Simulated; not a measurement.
Crystal: Fe2B.

```
Fe B
1.0
    -2.54950    2.54950    2.12000
     2.54950   -2.54950    2.12000
     2.54950    2.54950   -2.12000
Fe B
4 2
Cartesian
  1.6980 0.8515 2.1200
  -0.8515 1.6980 2.1200
  0.8515 1.6980 0.0000
  3.4010 0.8515 0.0000
  0.0000 0.0000 1.0600
  0.0000 0.0000 3.1800
```

Base run:

- Program: an electronic-structure code
- Functional: PBEsol
- Potentials or basis: built-in PAW
- Cutoff: 420 eV (not typed: the program's choice for these potentials)
- k mesh: 8 × 8 × 8
- Occupations: fermi-dirac, width 0.05 eV
- Spin: no spin polarisation

Its results: band gap on the k mesh none (metal or under the smearing width); pressure -27.4 GPa; largest force 0.233 eV/Å.

Q: The run is repeated on the same cell with these changes: spin from no spin polarisation to collinear spin, ferrimagnetic start. What comes out?

A: Band gap on the k mesh none (metal or under the smearing width); pressure -14.3 GPa; net moment 7.38 μB per cell; site moments Fe +1.89; B -0.12 μB; largest force 0.017 eV/Å.

Caveats: the PAW data sets come from PBE, with cores solved anew for the run's functional, which leaves a small shift of forces and pressure; the starting moments weren't kept (some runs).

Of two timed runs behind this (PBEsol single point; inputs of 6 atoms), the shorter took 2 s of wall time and the longer 17 s, on 2 threads of Intel Xeon 6975P-C (Granite Rapids). Launch command: `dft run input.yaml --threads 2 --pin off --max-ram 5632MiB --backend cpu --events-out ev --progress --plain --runs-dir out`. The hosts were shared, and the program was a development build.
